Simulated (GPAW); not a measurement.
# Pb (P6_3/mmc) in GPAW: further runs, part 2 of 2

GPAW 26.7.0. Earlier steps stand in the parts before.

**5. Relaxation of cell and atoms, PBEsol, target pressure 10 GPa, at which the enthalpy is minimised**

Contents of run.py:

```python
from ase import Atoms
from ase.filters import FrechetCellFilter
from ase.io import write
from ase.optimize import BFGS
from ase.units import GPa
from gpaw import GPAW, PW, setup_paths

setup_paths.insert(0, '.')

atoms = Atoms(['Pb', 'Pb'],
              cell=[[3.48, 0.0, 0.0],
                    [-1.74, 3.0137684052, 0.0],
                    [0.0, 0.0, 5.59]],
              scaled_positions=[[0.6666666667, 0.3333333333, 0.75],
                                [0.3333333333, 0.6666666667, 0.25]],
              pbc=True)

calc = GPAW(mode=PW(600),
            xc='PBEsol',
            kpts={'size': (7, 7, 4), 'gamma': True},
            occupations={'name': 'fermi-dirac', 'width': 0.05},
            nbands=24,
            convergence={'density': 1e-05, 'forces': 0.0001},
            maxiter=150,
            txt='gpaw.txt')
atoms.calc = calc
opt = BFGS(FrechetCellFilter(atoms, scalar_pressure=10 * GPa), trajectory='relax.traj', logfile='-')
done = opt.run(fmax=0.02, steps=60)
calc.write('gs.gpw')
write('result.traj', atoms)
print('Converged:', done)
print('Cell:', atoms.cell.cellpar().round(4))
print('Volume:', round(atoms.get_volume(), 4))
print(atoms.get_scaled_positions().round(5))
```

Potentials or basis: PAW data sets generated in the run's folder for this functional, pw.

Started as:

```bash
gpaw-setup -f PBEsol Pb
OMP_NUM_THREADS=1 python run.py
```

gpaw.txt:

```text
__  _  _
 | _ |_)|_||  |
 |__||  | ||/\| - 26.7.0

Input parameters:
  mode=PW(ecut=600.0),
  convergence={'density': 1e-05, 'forces': 0.0001},
  kpts=MonkhorstPack(size=(7, 7, 4), gamma=True),
  maxiter=150,
  nbands=24,
  occupations=Occupations(name='fermi-dirac', width=0.05),
  xc=XC(name='PBEsol')

Diagonalizing LCAO Hamiltonian
Converting LCAO to pw mode

           Pb

        Pb

Atoms  # Å, Bohr magnetons
|   | symbol |         x |        y |        z |    initial magnetic moments |
|---|--------|-----------|----------|----------|-----------------------------|
| 0 |     Pb |  1.740000 | 1.004589 | 4.192500 | ( 0.0000,  0.0000,  0.0000) |
| 1 |     Pb | -0.000000 | 2.009179 | 1.397500 | ( 0.0000,  0.0000,  0.0000) |

Unit cell  # Å
| periodic |         x |        y |        z |  lengths |     angles |
|----------|-----------|----------|----------|----------|------------|
|      yes |  3.480000 | 0.000000 | 0.000000 | 3.480000 |  90.000000 |
|      yes | -1.740000 | 3.013768 | 0.000000 | 3.480000 |  90.000000 |
|      yes |  0.000000 | 0.000000 | 5.590000 | 5.590000 | 120.000000 |

Number of symmetries: 12
Symmetry operations  # r_c * U_cc + t_c -> r_c
|    | kind |            matrix            |
|----|------|------------------------------|
|  0 |  σ   |  1, 1, 0,  0,-1, 0,  0, 0, 1 |
|  1 |  S6  |  1, 1, 0, -1, 0, 0,  0, 0,-1 |
|  2 |  E   |  1, 0, 0,  0, 1, 0,  0, 0, 1 |
|  3 |  C2  |  1, 0, 0, -1,-1, 0,  0, 0,-1 |
|  4 |  C2  |  0, 1, 0,  1, 0, 0,  0, 0,-1 |
|  5 |  C3  |  0, 1, 0, -1,-1, 0,  0, 0, 1 |
|  6 |  S6  |  0,-1, 0,  1, 1, 0,  0, 0,-1 |
|  7 |  σ   |  0,-1, 0, -1, 0, 0,  0, 0, 1 |
|  8 |  σ   | -1, 0, 0,  1, 1, 0,  0, 0, 1 |
[... 113 lines left out ...]
SCF iterations
|iter     | |      energy | eigst |  dens |force |
|---------|-|-------------|-------|-------|------|
|iter:   1| |   -8.508305 | -0.10 |       |      |
|iter:   2| |   -8.508113 | -2.11 | -1.75 |      |
|iter:   3| |   -8.474685 | -2.45 | -1.78 |      |
|iter:   4| |   -8.473950 | -3.44 | -2.27 |      |
|iter:   5| |   -8.474052c| -4.56 | -2.70 |      |
|iter:   6| |   -8.474059c| -6.28 | -3.82 |      |
|iter:   7| |   -8.474060c| -6.71 | -4.28 |      |
|iter:   8| |   -8.474060c| -7.55c| -4.89 |      |
|iter:   9| |   -8.474060c| -7.94c| -5.24c|      |
|iter:  10| |   -8.474060c| -8.39c| -5.89c|-4.16c|

Converged in 10 steps
Energy contributions relative to reference atoms: (reference = -1134245.988521)
[... 40 lines left out ...]
No gap
No difference between direct/indirect transitions

Stress tensor  # eV/Ang^3
|         x |         y |        z |
|-----------|-----------|----------|
| -0.004901 | -0.000000 | 0.000000 |
| -0.000000 | -0.004901 | 0.000000 |
|  0.000000 |  0.000000 | 0.001277 |

Forces  # eV/Ang
|        x |       y |        z |
|----------|---------|----------|
|  0.00000 | 0.00000 |  0.00006 |  # Pb   0
| -0.00000 | 0.00000 | -0.00006 |  # Pb   1

Interpolating wave functions to new cell

           Pb
[... 201 lines left out ...]
Stress tensor  # eV/Ang^3
|         x |         y |         z |
|-----------|-----------|-----------|
| -0.018326 | -0.000000 |  0.000000 |
| -0.000000 | -0.018326 |  0.000000 |
|  0.000000 |  0.000000 | -0.011812 |

Forces  # eV/Ang
|        x |        y |        z |
|----------|----------|----------|
|  0.00000 |  0.00000 |  0.00003 |  # Pb   0
| -0.00000 | -0.00000 | -0.00003 |  # Pb   1

Interpolating wave functions to new cell

           Pb
[... 142 lines left out ...]
SCF iterations
|iter     | |      energy | eigst |  dens |force |
|---------|-|-------------|-------|-------|------|
|iter:   1| |   -9.526047 | +0.30 |       |      |
|iter:   2| |   -9.284457 | -1.72 | -1.14 |      |
|iter:   3| |   -8.184602 | -1.18 | -1.18 |      |
|iter:   4| |   -8.188456 | -2.25 | -1.88 |      |
|iter:   5| |   -8.211143 | -2.38 | -2.21 |      |
|iter:   6| |   -8.210238 | -4.16 | -2.93 |      |
|iter:   7| |   -8.210188c| -5.39 | -3.57 |      |
|iter:   8| |   -8.210188c| -7.42c| -4.51 |      |
|iter:   9| |   -8.210188c| -7.55c| -4.89 |      |
|iter:  10| |   -8.210188c| -7.67c| -5.39c|      |
|iter:  11| |   -8.210188c| -7.73c| -5.92c|-4.58c|

Converged in 11 steps
Energy contributions relative to reference atoms: (reference = -1134245.988521)
[... 43 lines left out ...]
Stress tensor  # eV/Ang^3
|         x |         y |         z |
|-----------|-----------|-----------|
| -0.073884 | -0.000000 |  0.000000 |
| -0.000000 | -0.073884 | -0.000000 |
|  0.000000 | -0.000000 | -0.068520 |

Forces  # eV/Ang
|        x |        y |        z |
|----------|----------|----------|
| -0.00000 | -0.00000 | -0.00009 |  # Pb   0
|  0.00000 |  0.00000 |  0.00009 |  # Pb   1

Interpolating wave functions to new cell

           Pb
[... 201 lines left out ...]
Stress tensor  # eV/Ang^3
|         x |         y |         z |
|-----------|-----------|-----------|
| -0.063180 | -0.000000 |  0.000000 |
| -0.000000 | -0.063180 |  0.000000 |
|  0.000000 |  0.000000 | -0.058302 |

Forces  # eV/Ang
|        x |        y |        z |
|----------|----------|----------|
| -0.00000 | -0.00000 | -0.00004 |  # Pb   0
|  0.00000 |  0.00000 |  0.00004 |  # Pb   1

Interpolating wave functions to new cell

           Pb
[... 142 lines left out ...]
SCF iterations
|iter     | |      energy | eigst |  dens |force |
|---------|-|-------------|-------|-------|------|
|iter:   1| |   -8.264898 | -2.95 |       |      |
|iter:   2| |   -8.264864 | -4.95 | -3.01 |      |
|iter:   3| |   -8.264660c| -5.01 | -3.04 |      |
|iter:   4| |   -8.264660c| -6.03 | -3.70 |      |
|iter:   5| |   -8.264663c| -6.38 | -4.05 |      |
|iter:   6| |   -8.264663c| -7.55c| -4.82 |      |
|iter:   7| |   -8.264663c| -7.82c| -5.53c|      |
|iter:   8| |   -8.264663c| -8.53c| -6.00c|-3.81 |
|iter:   9| |   -8.264663c| -8.97c| -6.39c|-3.96 |
|iter:  10| |   -8.264663c| -9.31c| -6.91c|-4.36c|

Converged in 10 steps
Energy contributions relative to reference atoms: (reference = -1134245.988521)
[... 43 lines left out ...]
Stress tensor  # eV/Ang^3
|         x |         y |         z |
|-----------|-----------|-----------|
| -0.063745 | -0.000000 |  0.000000 |
| -0.000000 | -0.063745 |  0.000000 |
|  0.000000 |  0.000000 | -0.059606 |

Forces  # eV/Ang
|       x |       y |        z |
|---------|---------|----------|
| 0.00000 | 0.00000 | -0.00002 |  # Pb   0
| 0.00000 | 0.00000 |  0.00002 |  # Pb   1

Interpolating wave functions to new cell

           Pb
[... 201 lines left out ...]
Stress tensor  # eV/Ang^3
|         x |         y |         z |
|-----------|-----------|-----------|
| -0.063755 | -0.000000 |  0.000000 |
| -0.000000 | -0.063755 |  0.000000 |
|  0.000000 |  0.000000 | -0.062050 |

Forces  # eV/Ang
|        x |        y |        z |
|----------|----------|----------|
| -0.00000 |  0.00000 | -0.00001 |  # Pb   0
|  0.00000 | -0.00000 |  0.00001 |  # Pb   1

Interpolating wave functions to new cell

           Pb
[... 142 lines left out ...]
SCF iterations
|iter     | |      energy | eigst |  dens |force |
|---------|-|-------------|-------|-------|------|
|iter:   1| |   -8.262401 | -2.92 |       |      |
|iter:   2| |   -8.262387 | -5.07 | -2.99 |      |
|iter:   3| |   -8.262242c| -5.14 | -3.02 |      |
|iter:   4| |   -8.262239c| -6.41 | -3.74 |      |
|iter:   5| |   -8.262239c| -7.23 | -4.23 |      |
|iter:   6| |   -8.262239c| -7.53c| -4.73 |      |
|iter:   7| |   -8.262239c| -8.04c| -5.72c|      |
|iter:   8| |   -8.262239c| -8.76c| -6.04c|-3.48 |
|iter:   9| |   -8.262239c| -9.04c| -6.29c|-3.82 |
|iter:  10| |   -8.262239c| -9.30c| -6.98c|-4.71c|

Converged in 10 steps
Energy contributions relative to reference atoms: (reference = -1134245.988521)
[... 43 lines left out ...]
Stress tensor  # eV/Ang^3
|         x |         y |         z |
|-----------|-----------|-----------|
| -0.062997 | -0.000000 |  0.000000 |
| -0.000000 | -0.062997 |  0.000000 |
|  0.000000 |  0.000000 | -0.062665 |

Forces  # eV/Ang
|       x |       y |        z |
|---------|---------|----------|
| 0.00000 | 0.00000 |  0.00001 |  # Pb   0
| 0.00000 | 0.00000 | -0.00001 |  # Pb   1

# Writing to gs.gpw (mode='')
```

It took 46 s on 1 thread of AMD EPYC 9R45 (Zen 5), shared host; peak memory 0.28 GiB.

Results:

- Free energy: -8.2645 eV
- Relaxed volume: 25.64 Å³/atom
- Relaxed cell: a = 3.342 Å, b = 3.342 Å, c = 5.303 Å, α = 90.00°, β = 90.00°, γ = 120.00°
- Space group after relaxing (to 0.05 Å): P6_3/mmc (No. 194)
- Energy change on relaxing (the enthalpy is what falls): +105.9 meV/atom
- Ionic steps: 7
- Pressure after relaxing: 10.1 GPa
- Band gap on the k mesh: none (metal or under the smearing width)

The path:
| step | energy change (eV) | largest force (eV/Å) | pressure (GPa) | volume (Å³) |
| --- | --- | --- | --- | --- |
| 1 | 0.0000 | 0.0001 | 0.46 | 58.63 |
| 2 | 0.0193 | 0.0000 | 2.59 | 56.47 |
| 3 | 0.2639 | 0.0001 | 11.55 | 50.52 |
| 4 | 0.2051 | 0.0000 | 9.86 | 51.40 |
| 5 | 0.2094 | 0.0000 | 9.99 | 51.33 |
| 6 | 0.2135 | 0.0000 | 10.12 | 51.25 |
| 7 | 0.2118 | 0.0000 | 10.08 | 51.28 |

Final structure:
```
Pb
1.0
     3.34157    0.00000    0.00000
    -1.67078    2.89388    0.00000
     0.00000    0.00000    5.30297
Pb
2
Cartesian
  1.6708 0.9646 3.9772
  0.0000 1.9293 1.3257
```

Levels at points of the mesh, in eV from the Fermi level:
| k point | band 10 | band 11 | band 12 | band 13 | band 14 | band 15 | band 16 | band 17 | band 18 | band 19 |
| --- | --- | --- | --- | --- | --- | --- | --- | --- | --- | --- |
| (0.00, 0.00, 0.00) | -16.82 | -13.04 | -7.98 | -5.11 | 6.08 | 6.08 | 8.34 | 8.34 | 9.12 | 9.34 |
| (0.00, 0.00, 0.50) | -16.91 | -11.53 | -11.53 | 1.41 | 1.41 | 7.16 | 7.16 | 7.16 | 7.16 | 9.29 |

Caveat: the real-space grid changes only in steps as the cell moves. Spin-orbit coupling is left out, which matters for the levels of Pb.

**6. Summary**

```csv
cell,target pressure,gap on the mesh (eV),pressure (GPa)
relaxed,-,none,0.0
relaxed to 2 GPa,2 GPa,none,2.0
relaxed to 5 GPa,5 GPa,none,5.0
relaxed to 10 GPa,10 GPa,none,10.1
```

Alike in all rows: task relaxation of cell and atoms; level PBEsol; potentials or basis PAW data sets generated in the run's folder for this functional, pw; no spin polarisation; k mesh 7 × 7 × 4; cutoff (eV) 600; smearing fermi-dirac 0.05 eV.

Caveats: the real-space grid changes only in steps as the cell moves.

Total energies depend on the potentials used, so only differences within one code and one set of settings carry meaning.
